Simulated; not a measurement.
**MnSe (R-3m): equation of state**

An exercise on one series of results from a longer session: the logs are not shown, and one member is left open.

The COD entry's cell or inner coordinates are ideal or old and differ from later refinements, so a difference from it is no clean test against experiment.

Computed with an electronic-structure code (DFT PBE+U (U_eff = 3.9 eV on Mn 3d), scalar-relativistic, plane waves, PAW, unless a step's input says otherwise).

## The system as given

It takes space group R-3m (No. 166, trigonal). Conventional cell: a = 3.920 Å, b = 3.920 Å, c = 9.557 Å, α = 90.00°, β = 90.00°, γ = 120.00°. Around Mn (site symmetry -3m) lie 6 Se at 2.77 Å. Around Se (site symmetry -3m) lie 6 Mn at 2.77 Å.

Structure file:

```
Mn Se
1.0
    -2.75476   -2.75476    5.52644
    -5.52644   -2.75476    2.75476
    -2.75476   -5.52644    2.75476
Mn Se
2 2
Direct
  0.00000 0.00000 0.00000
  0.50000 0.50000 0.50000
  0.25000 0.25000 0.25000
  0.75000 0.75000 0.75000
```

This cell comes from an earlier session at PBE+U (U_eff = 3.9 eV on Mn 3d): 21.195 Å³/atom at -0.01 GPa, on a 8×8×8 mesh. The large moments point both ways and cancel.

Volume factors to run: 0.980, 1.020, 0.960, 1.040.

The first run:

input.yaml reads:

```yaml
crystal:
  lattice:
    - [-2.7362728828, -2.7362728828, 5.4893456154]
    - [-5.4893456154, -2.7362728828, 2.7362728828]
    - [-2.7362728828, -5.4893456154, 2.7362728828]
  atoms:
    - { symbol: Mn, position: [0.0, 0.0, 0.0], spin: 4.97 }
    - { symbol: Se, position: [1.2500000041, -0.7499999959, -0.7499999959] }
    - { symbol: Mn, position: [0.5, 0.5, 0.5], spin: -4.97 }
    - { symbol: Se, position: [1.7499999959, -0.2500000041, -0.2500000041] }
basis:
  ecutwfc: 420
  ecutrho_ratio: 4
kpoints:
  mp_grid: { grid: [8, 8, 8] }
hamiltonian:
  xc: pbe
  hubbard:
    sites:
      - { species: Mn, l: d, u_eff: 3.9, starting_ns: start.occupation_matrices }
    ns_hold: { iters: 6 }
scf:
  occupations: { method: gaussian, width: 0.05 }
  lower_state_search: "off"
output:
  forces: true
  stress: true
  eigenvalues: true
  populations: true
magnetization:
  spin_polarized: true
relax:
  f_tol: 0.01
  max_steps: 40
  cell: { stress_tol: 0.1, fix: [volume] }
```

The open shells start from the occupation matrices of the run at the neighbouring geometry (file start.occupation_matrices).

Run with:

```console
$ dft run input.yaml --threads 2 --pin off --max-ram 5120MiB --backend cpu --events-out ev --progress --plain --runs-dir out
```

Among the steps run: At 0.980 of the relaxed volume; Volume × 1.020; Volume × 0.960; Scaling the volume by 1.040.

One of the session's tables, all rows but one given; the rest of the session is left out.

It belongs to the step «Energy and pressure against volume». 

```
volume (Å³/atom)  energy (meV/atom)  pressure (GPa)  gap (eV)  moment of atom 1 (μB)
          20.347               7.13            2.80      1.46                   4.48
          20.771                  ?               ?         ?                      ?
          21.195               0.00           -0.01      1.43                   4.52
          21.619               1.65           -1.22      1.41                   4.54
          22.043               6.33           -2.30      1.39                   4.55
```

Estimate the missing values for volume (Å³/atom) = 20.771.

Worked estimate for «energy (meV/atom)». A straight line through the neighbours (20.347, 7.13) and (21.195, 0.00) gives 7.13 + (0.00 − 7.13) × (20.771 − 20.347) / (21.195 − 20.347) = 3.56; a parabola fitted to 3 rows on both sides gives 1.83.

**Answer.** energy (meV/atom): 1.70; pressure (GPa): 1.32; gap (eV): 1.45; moment of atom 1 (μB): 4.50. In «energy (meV/atom)» the line misses by +1.86 and the parabola by +0.13.

Limits of these values: Warnings in the runs' records: anti translation declined, stability check not made.

Time and hardware: 5 of the runs behind this (inputs of 4 atoms) needed 29 to 60 s of wall time each (median 30 s), on 2 threads of Arm Neoverse V2. The hosts were shared, so the times are rough. The program was a development build.
